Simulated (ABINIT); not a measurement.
# HfS2 (P-3m1) in ABINIT: a series of runs, part 2 of 2

ABINIT 10.8.3 (patched build).

## Step 3: Band structure, PW91

File run.abi:

```
# Datasets: ground state, then fixed potential
ndtset 2

# Pseudopotentials
pp_dirpath "./"
pseudos "Hf.GGA_PBE-JTH.xml, S.GGA_PBE-JTH.xml"

# Structure
acell 3*1.0
rprim
     6.8779684858     0.0000000000     0.0000000000
    -3.4389842429     5.9564954351     0.0000000000
     0.0000000000     0.0000000000    11.4433545989
ntypat 2
znucl 72 16
natom 3
typat 1 2 2
xred
     0.0000000000     0.0000000000     0.0000000000
     0.3333333333     0.6666666667     0.2360479500
     0.6666666667     0.3333333333     0.7639520500

# Plane-wave basis
ecut 20.0
pawecutdg 40.0

# Exchange and correlation
ixc -109134

# Bands and occupations
occopt 3
tsmear 0.00183747

# SCF cycle
nstep 100

# Output
iomode 3
prtwf 0
prteig 0
prtebands 0
prtden1 1
prtvha1 1
prtvclmb1 1
prtpot1 1

# Dataset 1
kptopt1 1
ngkpt1 8 8 5
nshiftk1 1
shiftk1 0.0 0.0 0.0
nband1 16
tolvrs1 1.0e-9

# Dataset 2: bands along G-M-K-G-A-L-H-A
iscf2 -2
getden2 1
nband2 20
nbdbuf2 2
tolwfr2 1.0e-12
kptopt2 -7
ndivsm2 5
prteig2 1
kptbounds2
     0.0000000000     0.0000000000     0.0000000000
     0.5000000000     0.0000000000     0.0000000000
     0.3333333333     0.3333333333     0.0000000000
     0.0000000000     0.0000000000     0.0000000000
     0.0000000000     0.0000000000     0.5000000000
     0.5000000000     0.0000000000     0.5000000000
     0.3333333333     0.3333333333     0.5000000000
     0.0000000000     0.0000000000     0.5000000000
```

Potentials or basis: JTH PAW PBE v2.0.

On the command line:

```sh
$ abinit run.abi > log 2>&1
```

run.abo:

```text
.Version 10.8.3 of ABINIT
 DATASET    1 : space group P-3 m 1 (#164); Bravais hP (primitive hexag.)
================================================================================
 Values of the parameters that define the memory need for DATASET  1.
     intxc =       0    ionmov =       0      iscf =      17    lmnmax =      18
     lnmax =       6     mgfft =      48  mpssoang =       3    mqgrid =    3258
     natom =       3  nloc_mem =       2    nspden =       1   nspinor =       1
    nsppol =       1      nsym =      12    n1xccc =       1    ntypat =       2
    occopt =       3   xclevel =       2
       mpw =        2020          nfft =       43200          nkpt =          40
 PAW method is used; the additional fine FFT grid is defined by:
   mgfftf=        72    nfftf =    115200
================================================================================
================================================================================

 DATASET    2 : space group P-3 m 1 (#164); Bravais hP (primitive hexag.)
================================================================================
 Values of the parameters that define the memory need for DATASET  2.
     intxc =       0    ionmov =       0      iscf =      -2    lmnmax =      18
     lnmax =       6     mgfft =      48  mpssoang =       3    mqgrid =    3258
     natom =       3  nloc_mem =       2    nspden =       1   nspinor =       1
    nsppol =       1      nsym =      12    n1xccc =       1    ntypat =       2
    occopt =       3   xclevel =       2
       mpw =        2018          nfft =       43200          nkpt =          60
 PAW method is used; the additional fine FFT grid is defined by:
   mgfftf=        72    nfftf =    115200
================================================================================
================================================================================

--------------------------------------------------------------------------------
------------- Echo of variables that govern the present computation ------------
[... 843 lines left out ...]
 Eigenvalues (hartree) for nkpt=  60  k points:
 kpt#   1, nband= 20, wtk=  1.00000, kpt=  0.0000  0.0000  0.0000 (reduced coord)
  -2.24026   -1.08742   -1.08336   -1.08336   -0.43649   -0.37608   -0.12546   -0.05992
  -0.05992    0.03824    0.03916    0.03916    0.11507    0.11507    0.13982    0.24324
   0.24550    0.24550    0.25795    0.39425
 kpt#   2, nband= 20, wtk=  1.00000, kpt=  0.0500  0.0000  0.0000 (reduced coord)
  -2.24025   -1.08739   -1.08353   -1.08340   -0.43542   -0.37626   -0.12417   -0.06140
  -0.05933    0.03156    0.03622    0.03905    0.11617    0.11861    0.14142    0.23737
   0.24504    0.24801    0.27015    0.39241
 kpt#   3, nband= 20, wtk=  1.00000, kpt=  0.1000  0.0000  0.0000 (reduced coord)
  -2.24024   -1.08730   -1.08403   -1.08351   -0.43226   -0.37677   -0.12037   -0.06519
  -0.05765    0.01311    0.02898    0.04039    0.11620    0.12755    0.14646    0.22966
   0.24420    0.26123    0.29012    0.38796
 kpt#   4, nband= 20, wtk=  1.00000, kpt=  0.1500  0.0000  0.0000 (reduced coord)
  -2.24021   -1.08714   -1.08481   -1.08368   -0.42722   -0.37755   -0.11431   -0.06987
  -0.05516   -0.00986    0.02017    0.03985    0.11324    0.13883    0.15375    0.22747
   0.24423    0.28031    0.31145    0.38448
 kpt#   5, nband= 20, wtk=  1.00000, kpt=  0.2000  0.0000  0.0000 (reduced coord)
[... 209 lines left out ...]
  -0.05495   -0.00847    0.00665    0.01266    0.12457    0.12626    0.17362    0.22483
   0.24500    0.32032    0.32952    0.37631
 kpt#  58, nband= 20, wtk=  1.00000, kpt=  0.0606  0.0606  0.5000 (reduced coord)
  -2.24023   -1.08728   -1.08409   -1.08353   -0.42605   -0.38619   -0.08845   -0.07270
  -0.05673   -0.00289    0.01082    0.02422    0.11952    0.12279    0.16153    0.23403
   0.25166    0.29850    0.32059    0.38340
 kpt#  59, nband= 20, wtk=  1.00000, kpt=  0.0303  0.0303  0.5000 (reduced coord)
  -2.24025   -1.08739   -1.08355   -1.08340   -0.42948   -0.38612   -0.09148   -0.06354
  -0.05835   -0.01310    0.02824    0.03274    0.11550    0.11742    0.15225    0.24716
   0.25570    0.28041    0.31405    0.37866
 kpt#  60, nband= 20, wtk=  1.00000, kpt=  0.0000  0.0000  0.5000 (reduced coord)
  -2.24026   -1.08743   -1.08336   -1.08336   -0.43065   -0.38610   -0.09256   -0.05897
  -0.05897   -0.01814    0.03590    0.03590    0.11399    0.11399    0.14898    0.25698
   0.25698    0.26967    0.31182    0.37516

== END DATASET(S) ==============================================================
================================================================================

 -outvars: echo values of variables after computation  --------
            acell      1.0000000000E+00  1.0000000000E+00  1.0000000000E+00 Bohr
           etotal1    -7.0958792770E+01
            fcart1    -1.3049615007E-29 -7.5341987373E-30 -0.0000000000E+00
                       1.4354576508E-28 -9.7944583585E-29  2.7954006426E-03
                      -1.3049615007E-28  1.0547878232E-28 -2.7954006426E-03
            rprim      6.8779684858E+00  0.0000000000E+00  0.0000000000E+00
                      -3.4389842429E+00  5.9564954351E+00  0.0000000000E+00
                       0.0000000000E+00  0.0000000000E+00  1.1443354599E+01
           strten1    -3.7720918405E-05 -3.7720918290E-05 -6.2940186370E-05
                       0.0000000000E+00  0.0000000000E+00  0.0000000000E+00
           xangst      0.0000000000E+00  0.0000000000E+00  0.0000000000E+00
                       1.0173469168E-16  2.1013610926E+00  1.4294031062E+00
                       1.8198320888E+00  1.0506805463E+00  4.6261593597E+00
             xred      0.0000000000E+00  0.0000000000E+00  0.0000000000E+00
                       3.3333333333E-01  6.6666666667E-01  2.3604795000E-01
                       6.6666666667E-01  3.3333333333E-01  7.6395205000E-01
 Calculation completed.
```

What came out:

```yaml
Free_energy: -1930.8871 eV
Pressure: 1.4 GPa
Largest_force: 0.144 eV/Å
Band_gap_on_the_k_mesh: 1.21 eV, indirect (least direct gap 1.92 eV)
Band_gap_along_the_path: 1.19 eV, indirect (least direct gap 1.99 eV)
Valence_electrons_inside_the_program's_atomic_spheres: Hf 9.41; S 3.62
```

Forces in eV/Å, atoms in the order of the input:
```
Hf   0.000  0.000  0.000
S    0.000  0.000  0.144
S    0.000  0.000 -0.144
```

Levels at the corners of the path, in eV from the valence-band top:
| point | band 10 | band 11 | band 12 | band 13 | band 14 | band 15 |
| --- | --- | --- | --- | --- | --- | --- |
| Γ | -0.06 | -0.04 | -0.04 | 2.03 | 2.03 | 2.70 |
| M | -2.37 | -1.73 | -1.23 | 1.34 | 4.05 | 4.07 |
| K | -2.01 | -2.01 | -1.61 | 2.63 | 3.74 | 3.74 |
| Γ | -0.06 | -0.04 | -0.04 | 2.03 | 2.03 | 2.70 |
| A | -1.60 | -0.13 | -0.13 | 2.00 | 2.00 | 2.95 |
| L | -2.26 | -1.05 | -0.89 | 1.19 | 4.04 | 4.11 |
| H | -2.01 | -1.74 | -1.74 | 2.79 | 3.45 | 3.45 |
| A | -1.60 | -0.13 | -0.13 | 2.00 | 2.00 | 2.95 |

Caveat: the PAW data sets were made with another functional, which shifts forces and pressure a little; spin-orbit coupling is left out, which moves the levels of the heavy elements; this functional lacks dispersion, which binds the layers, so the pressure and a relaxed spacing across them are unreliable.

## Step 4: Band structure, PBE

File run.abi:

```
ndtset 2

pp_dirpath "./"
pseudos "Hf.GGA_PBE-JTH.xml, S.GGA_PBE-JTH.xml"

acell 3.63966418 3.63966418 6.05556247 Angstrom
rprim
     1.0000000000     0.0000000000     0.0000000000
    -0.5000000000     0.8660254038     0.0000000000
     0.0000000000     0.0000000000     1.0000000000
ntypat 2
znucl 72 16
natom 3
typat 1 2 2
xred
     0.0000000000     0.0000000000     0.0000000000
     0.3333333333     0.6666666667     0.2360479500
     0.6666666667     0.3333333333     0.7639520500

ecut 20.0
pawecutdg 40.0

ixc 11

occopt 3
tsmear 0.05 eV

nstep 100

iomode 3
prtwf 0
prteig 0
prtebands 0
enunit 1
prtden1 1

kptopt1 1
ngkpt1 8 8 5
nshiftk1 1
shiftk1 0.0 0.0 0.0
nband1 16
tolvrs1 1.0e-9

iscf2 -2
getden2 1
nband2 20
nbdbuf2 2
tolwfr2 1.0e-12
kptopt2 -7
ndivsm2 5
prteig2 1
prtvol2 -3
kptbounds2
     0.0000000000     0.0000000000     0.0000000000
     0.5000000000     0.0000000000     0.0000000000
     0.3333333333     0.3333333333     0.0000000000
     0.0000000000     0.0000000000     0.0000000000
     0.0000000000     0.0000000000     0.5000000000
     0.5000000000     0.0000000000     0.5000000000
     0.3333333333     0.3333333333     0.5000000000
     0.0000000000     0.0000000000     0.5000000000
```

Potentials or basis: JTH PAW PBE v2.0.

On the command line:

```sh
$ abinit run.abi > log 2>&1
```

run.abo:

```text
.Version 10.8.3 of ABINIT
 DATASET    1 : space group P-3 m 1 (#164); Bravais hP (primitive hexag.)
================================================================================
 Values of the parameters that define the memory need for DATASET  1.
     intxc =       0    ionmov =       0      iscf =      17    lmnmax =      18
     lnmax =       6     mgfft =      48  mpssoang =       3    mqgrid =    3258
     natom =       3  nloc_mem =       2    nspden =       1   nspinor =       1
    nsppol =       1      nsym =      12    n1xccc =       1    ntypat =       2
    occopt =       3   xclevel =       2
       mpw =        2020          nfft =       43200          nkpt =          40
 PAW method is used; the additional fine FFT grid is defined by:
   mgfftf=        72    nfftf =    115200
================================================================================
================================================================================

 DATASET    2 : space group P-3 m 1 (#164); Bravais hP (primitive hexag.)
[... 1098 lines left out ...]

== END DATASET(S) ==============================================================
================================================================================

 -outvars: echo values of variables after computation  --------
            acell      6.8779684905E+00  6.8779684905E+00  1.1443354607E+01 Bohr
           etotal1    -7.0857189002E+01
            fcart1    -0.0000000000E+00  1.2054717971E-28 -0.0000000000E+00
                       3.1319075996E-28  6.6300948842E-28  3.1815271607E-03
                      -3.1319075996E-28 -7.8355666813E-28 -3.1815271607E-03
            rprim      1.0000000000E+00  0.0000000000E+00  0.0000000000E+00
                      -5.0000000000E-01  8.6602540380E-01  0.0000000000E+00
                       0.0000000000E+00  0.0000000000E+00  1.0000000000E+00
           strten1    -4.1381629114E-05 -4.1381629502E-05 -7.0393000122E-05
                       0.0000000000E+00  0.0000000000E+00  0.0000000000E+00
           xangst      0.0000000000E+00  0.0000000000E+00  0.0000000000E+00
                      -5.4933234290E-17  2.1013610941E+00  1.4294031071E+00
                       1.8198320900E+00  1.0506805471E+00  4.6261593629E+00
             xred      0.0000000000E+00  0.0000000000E+00  0.0000000000E+00
                       3.3333333333E-01  6.6666666667E-01  2.3604795000E-01
                       6.6666666667E-01  3.3333333333E-01  7.6395205000E-01
 Calculation completed.
```

Hardware: 1 thread of Arm Neoverse V2, shared host.

What came out:

* Free energy: -1928.1223 eV
* Pressure: 1.5 GPa
* Largest force: 0.164 eV/Å
* Band gap on the k mesh: 1.22 eV, indirect (least direct gap 1.93 eV)
* Band gap along the path: 1.20 eV, indirect (least direct gap 2.00 eV)
* Valence electrons inside the program's atomic spheres: Hf 9.40; S 3.61

Forces on the atoms (eV/Å):
```
Hf   0.000  0.000  0.000
S    0.000  0.000  0.164
S    0.000  0.000 -0.164
```

Levels at the corners of the path, in eV from the valence-band top:
| point | band 9 | band 10 | band 11 | band 12 | band 13 | band 14 | band 15 | band 16 |
| --- | --- | --- | --- | --- | --- | --- | --- | --- |
| Γ | -2.73 | -0.06 | -0.04 | -0.04 | 2.05 | 2.05 | 2.72 | 5.52 |
| M | -2.42 | -2.37 | -1.74 | -1.23 | 1.34 | 4.09 | 4.10 | 6.38 |
| K | -3.43 | -2.01 | -2.01 | -1.61 | 2.64 | 3.76 | 3.76 | 5.75 |
| Γ | -2.73 | -0.06 | -0.04 | -0.04 | 2.05 | 2.05 | 2.72 | 5.52 |
| A | -2.71 | -1.60 | -0.13 | -0.13 | 2.02 | 2.02 | 2.97 | 5.91 |
| L | -2.53 | -2.26 | -1.06 | -0.90 | 1.20 | 4.08 | 4.13 | 5.86 |
| H | -3.58 | -2.01 | -1.74 | -1.74 | 2.81 | 3.47 | 3.47 | 6.25 |
| A | -2.71 | -1.60 | -0.13 | -0.13 | 2.02 | 2.02 | 2.97 | 5.91 |

Caveat: spin-orbit coupling is left out, which moves the levels of the heavy elements; this functional lacks dispersion, which binds the layers, so the pressure and a relaxed spacing across them are unreliable.

## Step 5: The runs side by side

| level | gap on the mesh (eV) | pressure (GPa) | largest force (eV/Å) |
| --- | --- | --- | --- |
| PBEsol | 1.13 | -1.7 | 0.05 |
| PW91 | 1.21 | 1.4 | 0.14 |
| PBE | 1.22 | 1.5 | 0.16 |

Alike in all rows: task band structure; potentials or basis JTH PAW PBE v2.0; no spin polarisation; cell as given; k mesh 8 × 8 × 5; cutoff (eV) 544; smearing fermi-dirac 0.05 eV.

On the cell as given the gap runs from 1.11 eV (PBEsol) to 1.20 eV (PBE). The pressure there spans -1.7 GPa (PBEsol) to 1.5 GPa (PBE); a positive pressure means that this level wants a larger cell, a negative one a smaller.

Caveats: spin-orbit coupling is left out, which moves the levels of the heavy elements; this functional lacks dispersion, which binds the layers, so the pressure and a relaxed spacing across them are unreliable; the PAW data sets were made with another functional, which shifts forces and pressure a little (some runs).

Total energies depend on the potentials used, so only differences within one code and one set of settings carry meaning.

## Step 6: How close it comes

Step 2. A measured gap of HfS2 is 1.96 eV (indirect; quoted in “Stress-Tuned Optical Transitions in Layered 1T-MX2 (M=Hf, Zr, Sn; X=S, Se) Crystals”, 2022, pmc:9565717); the calculated 1.11 eV misses it by -0.85 eV. Spin-orbit coupling on Hf is left out. The value is that of PBEsol, without temperature or zero-point motion. Semilocal functionals fall short of measured gaps as a rule. The cell is a database's relaxed one, not the measured one, which moves gaps too.

Step 3. Measured gap of HfS2: 1.96 eV (indirect; quoted in “Stress-Tuned Optical Transitions in Layered 1T-MX2 (M=Hf, Zr, Sn; X=S, Se) Crystals”, 2022, pmc:9565717). This calculation gives 1.19 eV (-0.77 eV). Spin-orbit coupling on Hf is left out. The value is that of PW91, without temperature or zero-point motion. Semilocal functionals fall short of measured gaps as a rule. The cell is a database's relaxed one, not the measured one, which moves gaps too.

Step 4. A measured gap of HfS2 is 1.96 eV (indirect; quoted in “Stress-Tuned Optical Transitions in Layered 1T-MX2 (M=Hf, Zr, Sn; X=S, Se) Crystals”, 2022, pmc:9565717); the calculated 1.20 eV misses it by -0.76 eV. Spin-orbit coupling on Hf is left out. The value is that of PBE, without temperature or zero-point motion. Semilocal functionals fall short of measured gaps as a rule. The cell is a database's relaxed one, not the measured one, which moves gaps too.
